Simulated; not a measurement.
The system is TePd.

```
CELL_PARAMETERS angstrom
4.15210 0.00000 0.00000
-2.07605 3.59582 0.00000
0.00000 0.00000 5.67190
ATOMIC_POSITIONS crystal
Te 0.66667 0.33333 0.75000
Te 0.33333 0.66667 0.25000
Pd 0.00000 0.00000 0.50000
Pd 0.00000 0.00000 0.00000
```

Base run:

* Program: an electronic-structure code
* Functional: PBEsol
* Potentials or basis: all-electron LAPW, scalar-relativistic
* Cutoff: 237 eV (chosen from the basis error)
* Basis error allowed: 0.002 eV/atom
* k mesh: 7 × 7 × 5
* Occupations: fermi-dirac, width 0.05 eV
* Spin: no spin polarisation
* Hubbard terms: Pd d U = 4 eV

Its results: band gap on the k mesh none (metal or under the smearing width); pressure -0.7 GPa.

Q: The run is repeated on the same cell with these changes: hubbard terms from Pd d U = 4 eV to Pd d U = 8 eV. What comes out?

A: Band gap on the k mesh none (metal or under the smearing width); pressure 0.0 GPa.

Caveats: U is the effective U less J, on atomic orbitals that reach past the spheres; U without spin polarisation on a metal has little footing; the U is typed as a test and isn't derived for this compound; the density of states is complete only up to the lowest level of the last band computed.

Time and hardware: of two timed runs behind this (inputs of 4 atoms), the shorter took 6.3 s of wall time and the longer 7.2 s, on 2 threads of AMD EPYC 9R45 (Zen 5). Launch command: `dft run input.yaml --threads 2 --pin off --max-ram 8192MiB --backend cpu --events-out ev --progress --plain --runs-dir out`. The hosts were shared, and the program was a development build.
